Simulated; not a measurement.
## LiAg under compression and expansion

```cif
data_structure
_symmetry_space_group_name_H-M 'P 1'
_symmetry_Int_Tables_number 1
_cell_length_a 3.1680
_cell_length_b 3.1680
_cell_length_c 3.1680
_cell_angle_alpha 90.000
_cell_angle_beta 90.000
_cell_angle_gamma 90.000
_cell_volume 31.79
loop_
_atom_site_label
_atom_site_type_symbol
_atom_site_fract_x
_atom_site_fract_y
_atom_site_fract_z
_atom_site_occupancy
Li1 Li 0.00000 0.00000 0.00000 1
Ag1 Ag 0.50000 0.50000 0.50000 1
```

The runs use the primitive cell with vectors (3.168, 0.000, 0.000), (0.000, 3.168, 0.000), (0.000, 0.000, 3.168) Å, to which the k mesh refers.

The geometry is COD entry 9008815, unchecked; take it as a test cell.

Levels of theory: DFT, LDA, all-electron LAPW, scalar-relativistic; DFT, LDA, PAW with the program's default frozen-core files, scalar-relativistic.

For LAPW: a Γ-centred 13×13×13 k mesh, Fermi–Dirac smearing of 0.05 eV, basis error target 0.5 meV/atom, no spin polarisation. PAW takes a cutoff of 420 eV at this cell (files made with PBE, cores remade for this functional). The runs share mesh, smearing and spin set-up. Plane-wave (PAW) pressures include the program's estimate of the Pulay term.

The cell above is scaled evenly, with fractional coordinates and shape held.

| V/V(cell) | V (Å³/atom) | P, LAPW (GPa) | P, PAW (GPa) | free energy over the lowest listed, PAW (meV/atom) |
| --- | --- | --- | --- | --- |
| 0.9400 | 14.944 | -2.76 | -2.77 | 0.0 |
| 0.9600 | 15.261 | -3.67 | -3.68 | 6.4 |
| 0.9800 | 15.579 | -4.47 | -4.47 | 14.5 |
| 0.9900 | 15.738 | -4.83 | -4.83 | 19.1 |
| 1.0000 | 15.897 | -5.16 | -5.17 | 24.1 |
| 1.0100 | 16.056 | -5.48 | -5.48 | 29.4 |
| 1.0200 | 16.215 | -5.77 | -5.77 | 35.0 |
| 1.0400 | 16.533 | -6.30 | -6.30 | 47.0 |
| 1.0600 | 16.851 | -6.76 | -6.76 | 59.9 |

Cost: 17 timed runs behind this (inputs of 2 atoms) took 2.9 to 18 s of wall time each (median 11 s), on one thread of Arm Neoverse V2. Launch command: `dft run input.yaml --threads 1 --pin off --max-ram 3072MiB --backend cpu --events-out ev --progress --plain --runs-dir out`. The hosts were shared, and the program was a development build.
